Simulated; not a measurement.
Crystal: ZrO2.

```
Zr O
1.0
     5.14870    0.00000    0.00000
     0.00000    5.20230    0.00000
    -0.84776    0.00000    5.25516
Zr O
4 8
Direct
  0.27620 0.46030 0.70900
  0.72380 0.96030 0.79100
  0.72380 0.53970 0.29100
  0.27620 0.03970 0.20900
  0.06940 0.16850 0.84630
  0.93060 0.66850 0.65370
  0.93060 0.83150 0.15370
  0.06940 0.33150 0.34630
  0.44900 0.74410 0.97920
  0.55100 0.24410 0.52080
  0.55100 0.25590 0.02080
  0.44900 0.75590 0.47920
```

Base run:

| Property | Result |
| --- | --- |
| Program | unnamed code |
| Functional | r2SCAN |
| Potentials or basis | built-in PAW |
| Cutoff | 500 eV (not typed: the program's choice for these potentials) |
| k mesh | 5 × 5 × 5 |
| Occupations | fermi-dirac, width 0.05 eV |
| Spin | no spin polarisation |

Its results: band gap on the k mesh 4.18 eV, indirect (least direct gap 4.23 eV); pressure 1.4 GPa; largest force 0.119 eV/Å.

Task: The run is repeated on the same cell with these changes: functional from r2SCAN to PBE; potentials or basis from built-in PAW to PseudoDojo standard (PBE files); cutoff from 500 eV (not typed: the program's choice for these potentials) to 1143 eV. What comes out?

Result: Band gap on the k mesh 3.69 eV, indirect (least direct gap 3.75 eV); pressure 4.5 GPa; largest force 0.138 eV/Å.

Caveats: the PAW data sets come from PBE, with cores solved anew for the run's functional, which leaves a small shift of forces and pressure (some runs).

Wall time of the runs with 12 atoms in the input: r2SCAN band structure, 25 s; PBE band structure, 53 s. They ran on 4 threads of Arm Neoverse V2. Launch command: `dft run input.yaml --threads 4 --pin off --max-ram 11264MiB --backend cpu --events-out ev --progress --plain --runs-dir out`. This isn't a like-for-like benchmark. The hosts were shared, so the times are rough. The program was a development build.
